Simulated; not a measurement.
Point defect: H interstitial in H

The calculation used DFT PBE, scalar-relativistic, plane waves, PAW. Run with 420 eV cutoff, 2×2×2 k-mesh, shifted by half a step, Gaussian smearing of 0.01 eV, collinear spin in charge 0 alone.

Host crystal, relaxed:

```
H
1.0
    -1.85487    1.85487    2.28556
     1.85487   -1.85487    2.28556
     1.85487    1.85487   -2.28556
H
2
Direct
  0.91789 0.91789 0.00000
  0.08211 0.08211 0.00000
```

Supercell of 32 atoms, rows in host cell vectors: -1 -3 -2; -1 1 2; -1 1 -2. Atoms relax at the host's cell, keeping the symmetry that the supercell leaves at the site. The cell is small, so energies carry finite-size errors of tenths of an eV. The host's Kohn–Sham gap is 9.27 eV. Atoms are taken from and returned to the elements' standard states.

Defect: H interstitial at (0.250, 0.750, 0.500) of the host cell.

Problem. What is the formation energy of the neutral defect?

Solution. 2.32 eV.

Problem. Does the neutral defect carry a moment, and how do its surroundings relax?

Solution. It changes the cell's moment by 1.00 μB. The nearest neighbours before are 4 H at 2.01 Å, 4 H at 2.40 Å; after relaxation the atoms near the site are 4 H at 2.62 Å; the largest move is 0.77 Å.

Cost: 4 runs of about 7.4 core-minutes in all, on Arm Neoverse V2 (shared hosts).